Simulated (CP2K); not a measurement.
# CaC2 (I4/mmm) in CP2K: a series of runs, part 2 of 3

CP2K 2026.2.

## (3) Band structure, PBEsol

cac2_bands.inp

```
&GLOBAL
  PROJECT cac2_bands
  RUN_TYPE ENERGY_FORCE
  PRINT_LEVEL LOW
&END GLOBAL
&FORCE_EVAL
  METHOD QS
  STRESS_TENSOR ANALYTICAL
  &DFT
    BASIS_SET_FILE_NAME BASIS_ccGRB_UZH
    POTENTIAL_FILE_NAME POTENTIAL_UZH
    &MGRID
      CUTOFF 550
      REL_CUTOFF 60
      NGRIDS 5
    &END MGRID
    &QS
      METHOD GPW
      EPS_DEFAULT 1.0E-9
    &END QS
    &KPOINTS
      SCHEME MONKHORST-PACK 10 10 10
      GAMMA_CENTERED T
      SYMMETRY T
      SYMMETRY_BACKEND SPGLIB
    &END KPOINTS
    &SCF
      SCF_GUESS ATOMIC
      EPS_SCF 1.0E-6
      MAX_SCF 100
      ADDED_MOS 12
      CHOLESKY OFF
      EPS_EIGVAL 1.0E-7
      &DIAGONALIZATION ON
        ALGORITHM STANDARD
      &END DIAGONALIZATION
      &MIXING ON
        METHOD BROYDEN_MIXING
        ALPHA 0.4
        BETA 1.5
        NBUFFER 8
      &END MIXING
      &SMEAR ON
        METHOD FERMI_DIRAC
        ELECTRONIC_TEMPERATURE [K] 580.226
      &END SMEAR
    &END SCF
    &XC
      &XC_FUNCTIONAL
        &GGA_X_PBE_SOL
        &END GGA_X_PBE_SOL
        &GGA_C_PBE_SOL
        &END GGA_C_PBE_SOL
      &END XC_FUNCTIONAL
    &END XC
    &PRINT
      &KPOINTS ON
      &END KPOINTS
      &MULLIKEN ON
      &END MULLIKEN
      &MO ON
        ENERGIES T
        OCCUPATION_NUMBERS T
        &EACH
          QS_SCF 0
        &END EACH
        ADD_LAST NUMERIC
      &END MO
      &LOWDIN ON
      &END LOWDIN
      &HIRSHFELD ON
        SHAPE_FUNCTION DENSITY
      &END HIRSHFELD
      &BAND_STRUCTURE
        FILE_NAME bands.bs
        ADDED_MOS 2
        &KPOINT_SET
          UNITS B_VECTOR
          NPOINTS 10
          SPECIAL_POINT GAMMA 0.00000000 0.00000000 0.00000000
          SPECIAL_POINT X 0.50000000 -0.50000000 0.00000000
          SPECIAL_POINT Y 0.50000000 -0.50000000 0.18245014
          SPECIAL_POINT S 0.34122507 -0.34122507 0.34122507
          SPECIAL_POINT GAMMA 0.00000000 0.00000000 0.00000000
          SPECIAL_POINT Z 0.50000000 0.50000000 -0.50000000
          SPECIAL_POINT S1 0.65877493 0.34122507 -0.34122507
          SPECIAL_POINT N 0.50000000 0.00000000 0.00000000
          SPECIAL_POINT P 0.75000000 -0.25000000 -0.25000000
          SPECIAL_POINT Y1 0.81754986 0.18245014 -0.50000000
          SPECIAL_POINT Z 0.50000000 0.50000000 -0.50000000
        &END KPOINT_SET
        &KPOINT_SET
          UNITS B_VECTOR
          NPOINTS 10
          SPECIAL_POINT X 0.50000000 -0.50000000 0.00000000
          SPECIAL_POINT P 0.75000000 -0.25000000 -0.25000000
        &END KPOINT_SET
      &END BAND_STRUCTURE
    &END PRINT
  &END DFT
  &SUBSYS
    &CELL
      ABC 4.2114770037 4.2114770037 4.2114770038
      ALPHA_BETA_GAMMA 125.3171103507 125.3171103500 81.0134475243
      PERIODIC XYZ
    &END CELL
    &COORD
      Ca  0.0000000000 0.0000000000 0.0000000000
      C   1.9579893658 1.6726783223 0.0000000000
      C   2.9113314926 2.4871029238 0.0000000000
    &END COORD
    &KIND Ca
      BASIS_SET ccGRB-D-q10
      POTENTIAL GTH-PBE-q10
    &END KIND
    &KIND C
      BASIS_SET ccGRB-D-q4
      POTENTIAL GTH-PBE-q4
    &END KIND
    &PRINT
      &ATOMIC_COORDINATES ON
      &END ATOMIC_COORDINATES
      &CELL ON
      &END CELL
    &END PRINT
  &END SUBSYS
  &PRINT
    &FORCES ON
    &END FORCES
    &STRESS_TENSOR ON
    &END STRESS_TENSOR
  &END PRINT
&END FORCE_EVAL
```

Potentials or basis: POTENTIAL_UZH Ca GTH-PBE-q10, C GTH-PBE-q4; ccGRB-D basis.

Run with:

```sh
OMP_NUM_THREADS=1 cp2k.psmp -i cac2_bands.inp -o cac2_bands.out
```

cac2_bands.out:

```text

 CP2K| version string:                                       CP2K version 2026.2
 CP2K| Input file name                                            cac2_bands.inp

 GLOBAL| Force Environment number                                              1
 GLOBAL| Basis set file name                                     BASIS_ccGRB_UZH
 GLOBAL| Potential file name                                       POTENTIAL_UZH
 GLOBAL| MM Potential file name                                     MM_POTENTIAL
 GLOBAL| Coordinate file name                                      __STD_INPUT__
 GLOBAL| Method name                                                        CP2K
 GLOBAL| Project name                                                 cac2_bands
 GLOBAL| Run type                                                   ENERGY_FORCE
 GLOBAL| FFT library                                                       FFTW3
[... 8 lines left out ...]
 GLOBAL| CPU model name                                                  UNKNOWN

 CELL| Volume [angstrom^3]:                                            47.922939
 CELL| Vector a [angstrom]:       4.211     0.000     0.000   |a| =     4.211477
 CELL| Vector b [angstrom]:       0.658     4.160     0.000   |b| =     4.211477
 CELL| Vector c [angstrom]:      -2.435    -2.080     2.736   |c| =     4.211477
 CELL| Angle (b,c), alpha [degree]:                                   125.317110
 CELL| Angle (a,c), beta  [degree]:                                   125.317110
 CELL| Angle (a,b), gamma [degree]:                                    81.013448
 CELL| Numerically orthorhombic:                                              NO
 CELL| Periodicity                                                           XYZ

 CELL_REF| Volume [angstrom^3]:                                        47.922939
 CELL_REF| Vector a [angstrom     4.211     0.000     0.000   |a| =     4.211477
 CELL_REF| Vector b [angstrom     0.658     4.160     0.000   |b| =     4.211477
 CELL_REF| Vector c [angstrom    -2.435    -2.080     2.736   |c| =     4.211477
 CELL_REF| Angle (b,c), alpha [degree]:                               125.317110
 CELL_REF| Angle (a,c), beta  [degree]:                               125.317110
 CELL_REF| Angle (a,b), gamma [degree]:                                81.013448
 CELL_REF| Numerically orthorhombic:                                          NO
 CELL_REF| Periodicity                                                       XYZ
[... 10 lines left out ...]

  Total number of            - Atomic kinds:                                   2
                             - Atoms:                                          3
[... 536 lines left out ...]
                           Hirshfeld Charges

  #Atom  Element  Kind  Ref Charge     Population                    Net charge
      1       Ca     1      10.000          9.541                         0.459
      2       C      2       4.000          4.230                        -0.230
      3       C      2       4.000          4.230                        -0.230

  Total Charge                                                           -0.000
 !-----------------------------------------------------------------------------!

 LOWDIN POPULATION ANALYSIS

 #  Atom  Element  Kind  Atomic population                           Net charge
       1     Ca       1         10.049431                             -0.049431
       2     C        2          3.975284                              0.024716
       3     C        2          3.975285                              0.024715
 # Total charge                             18.000000                  0.000000

 KPOINTS| Band Structure Calculation
 KPOINTS| Number of k-point sets                                               2
 KPOINTS| Number of added MOs/bands                                            2
 KPOINTS| Number of k-points in set    1                                     101
 KPOINTS| In units of b-vector [2pi/Bohr]
 KPOINTS| Special point     1       GAMMA     0.000000     0.000000     0.000000
 KPOINTS| Special point     2           X     0.500000    -0.500000     0.000000
 KPOINTS| Special point     3           Y     0.500000    -0.500000     0.182450
 KPOINTS| Special point     4           S     0.341225    -0.341225     0.341225
 KPOINTS| Special point     5       GAMMA     0.000000     0.000000     0.000000
 KPOINTS| Special point     6           Z     0.500000     0.500000    -0.500000
 KPOINTS| Special point     7          S1     0.658775     0.341225    -0.341225
 KPOINTS| Special point     8           N     0.500000     0.000000     0.000000
 KPOINTS| Special point     9           P     0.750000    -0.250000    -0.250000
 KPOINTS| Special point    10          Y1     0.817550     0.182450    -0.500000
 KPOINTS| Special point    11           Z     0.500000     0.500000    -0.500000
 KPOINTS| Number of k-points in set    2                                      11
 KPOINTS| In units of b-vector [2pi/Bohr]
 KPOINTS| Special point     1           X     0.500000    -0.500000     0.000000
 KPOINTS| Special point     2           P     0.750000    -0.250000    -0.250000

 ENERGY| Total FORCE_EVAL ( QS ) energy [hartree]            -47.945821388708566

 FORCES| Atomic forces [hartree/bohr]
 FORCES|   Atom     x               y               z               |f|
 FORCES|      1  4.93402891E-09 -1.94625445E-08  4.54583674E-10   2.00833744E-08
 FORCES|      2 -4.78639568E-02 -4.08893561E-02 -7.93424576E-10   6.29515512E-02
 FORCES|      3  4.78639516E-02  4.08893753E-02  3.22654786E-10   6.29515598E-02
 FORCES| Sum    -2.72149019E-10 -1.93695747E-10 -1.61861160E-11
 FORCES| Total atomic force                                       3.34432536E-10

 STRESS| Analytical stress tensor [bar]
 STRESS|                        x                   y                   z
 STRESS|      x        1.25130247891E+05   8.30535574773E+04   5.43692278312E-02
 STRESS|      y        8.30535574773E+04   9.88614719937E+04   4.86517544893E-02
 STRESS|      z        5.43692278312E-02   4.86517544893E-02   2.79109773538E+04
 STRESS| 1/3 Trace                                             8.39675657461E+04
 STRESS| Determinant                                           1.52747487152E+14

 STRESS| Eigenvectors and eigenvalues of the analytical stress tensor [bar]
 STRESS|                        1                   2                   3
 STRESS| Eigenvalues   2.79101563001E+04   2.79109773572E+04   1.96081563581E+05
 STRESS|      x          -0.649536022560     -0.001326630765      0.760329662349
 STRESS|      y           0.760328077855      0.001552247852      0.649537377333
 STRESS|      z          -0.002041916353      0.999997915287      0.000000433724
```

Results:

| Quantity | Value |
| --- | --- |
| Free energy | -1304.6722 eV |
| Pressure | 8.4 GPa |
| Largest force | 3.237 eV/Å |
| Band gap on the k mesh | 1.62 eV, indirect (least direct gap 2.85 eV) |
| Band gap along the path | 1.62 eV, indirect (least direct gap 2.85 eV) |
| Mulliken charges | Ca +0.66; C -0.33 e |
| Hirshfeld charges | Ca +0.46; C -0.23 e |

Forces in eV/Å, atoms in the order of the input:
```
Ca   0.000  0.000  0.000
C   -2.461 -2.103  0.000
C    2.461  2.103  0.000
```

Levels at the corners of the path, in eV from the valence-band top:
```
point  band 5  band 6  band 7  band 8  band 9  band 10  band 11  band 12  band 13  band 14
    Γ  -13.16   -3.03   -2.54   -1.30   -1.30     3.85     3.85     6.64     7.29    11.42
    X  -12.75   -3.41   -3.21   -1.98   -1.23     1.62     6.60     8.68    10.25    12.45
    Y  -12.70   -4.06   -2.93   -2.45   -0.71     3.14     6.74     8.33     8.40    11.20
    S  -12.73   -4.50   -3.12   -1.97   -0.40     5.28     6.28     6.38     7.75    11.40
    Γ  -13.16   -3.03   -2.54   -1.30   -1.30     3.85     3.85     6.64     7.29    11.42
    Z  -12.85   -4.99   -1.97   -1.97    0.00     4.88     5.37     7.03     7.03    11.35
   S1  -12.73   -4.50   -3.12   -1.97   -0.40     5.28     6.28     6.38     7.75    11.40
    N  -12.63   -4.61   -2.51   -1.87   -1.21     4.55     5.61     8.79     8.81    10.18
    P  -12.70   -3.74   -2.75   -2.75   -0.75     3.69     3.69     8.33    11.83    11.83
   Y1  -12.70   -4.06   -2.93   -2.45   -0.71     3.14     6.74     8.33     8.40    11.20
    Z  -12.85   -4.99   -1.97   -1.97    0.00     4.88     5.37     7.03     7.03    11.35
    X  -12.75   -3.41   -3.21   -1.98   -1.23     1.62     6.60     8.68    10.25    12.45
    P  -12.70   -3.74   -2.75   -2.75   -0.75     3.69     3.69     8.33    11.83    11.83
```

Caveat: Mulliken charges move with the basis; the potentials were made for another functional, which shifts forces and pressure; the basis of atomic orbitals isn't converged, which shifts pressures, moduli and gaps.

(Continued in part 3 of 3.)
